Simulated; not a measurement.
# One structure, 4 elements: BW2, GaW2, InW2, TlW2

Plane-wave DFT with scalar-relativistic PAW potentials, cutoff 500 eV, Γ-centred meshes chosen by cell and gap, Gaussian smearing with energies taken to zero width. Every cell was relaxed (cell and atoms) in a run of its own, within the symmetry of its start. Functional: r2SCAN.

All members share space group I4/mcm and the same sites; only the element on one set of sites changes (B, Ga, In, Tl). Members needn't be the stable form of their composition. Energies over the elements, where given, are against the elements' standard states in the same functional (H₂, N₂, O₂ and halogens uncorrected, Hg as a solid). The first member:

Space group I4/mcm (No. 140). a = 5.560 Å, b = 5.560 Å, c = 4.761 Å, α = 90.00°, β = 90.00°, γ = 90.00°
```
atom site symmetry x y z
   B    4a       422  0.0000  0.0000  0.2500
   W    8h m.2m  0.1699  0.6699  0.0000
```

Task: How do size, gap and binding change down the group?

Result:
| compound | V (Å³/atom) | a (Å) | c (Å) | energy over elements (eV/atom) |
| --- | --- | --- | --- | --- |
| BW2 | 12.26 | 5.560 | 4.761 | -0.264 |
| GaW2 | 15.23 | 6.066 | 4.967 | 0.251 |
| InW2 | 18.22 | 6.477 | 5.212 | 0.946 |
| TlW2 | 18.95 | 6.540 | 5.316 | 1.330 |

Over the series the volume grows at each step down the group; all are metallic on the mesh; binding against the elements weakens.

Spin-orbit coupling is left out, which matters for the bands of heavy elements. For Tl, Pb and Bi spin-orbit coupling shifts energies too.

Time and hardware: 9 timed runs behind this took 1.6 s to 5.8 min of wall time each (median 77 s), on 1 to 8 threads of various Arm Neoverse and Intel Xeon processors (where recorded). Launch command of the longest: `dft run input.yaml --threads 1 --pin off --max-ram 2560MiB --backend cpu --events-out ev --progress --plain --runs-dir out`. Some hosts were shared with other jobs. The program was a development build.
